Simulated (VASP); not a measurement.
The system is ZrPbO3.

```
Zr Pb O
1.0
     4.14192    0.00000    0.00000
     0.00000    4.14192    0.00000
     0.00000    0.00000    4.14192
Zr Pb O
1 1 3
Direct
  0.00000 0.00000 0.00000
  0.50000 0.50000 0.50000
  0.50000 0.00000 0.00000
  0.00000 0.00000 0.50000
  0.00000 0.50000 0.00000
```

The cell is a database's computed one.

Base run:

| Item | Value |
| --- | --- |
| Program | VASP 6.6.1 |
| Functional | TB-mBJ |
| Potentials or basis | VASP PAW PBE potentials, release 64 (Zr_sv, Pb_d, O) |
| Cutoff | 520 eV |
| k mesh | 6 × 6 × 6 |
| Occupations | gaussian, width 0.02 eV |
| Spin | no spin polarisation |

Its results: band gap on the k mesh 3.55 eV, direct.

The run is repeated on the same cell with these changes: functional from TB-mBJ to PBEsol. What comes out?

Band gap on the k mesh 2.33 eV, indirect (least direct gap 2.36 eV).

Caveats: spin-orbit coupling is left out, which as a rule narrows the gap of such compounds by several tenths of an eV.

Wall time of the runs with 5 atoms in the input: PBEsol band structure, 85 s; TB-mBJ band structure, 2.9 min. They ran on one MPI rank of Intel Xeon Platinum 8488C (Sapphire Rapids). Launch command: `mpirun -np 1 vasp_std > vasp.out`. This isn't a like-for-like benchmark. The hosts were shared with other jobs.
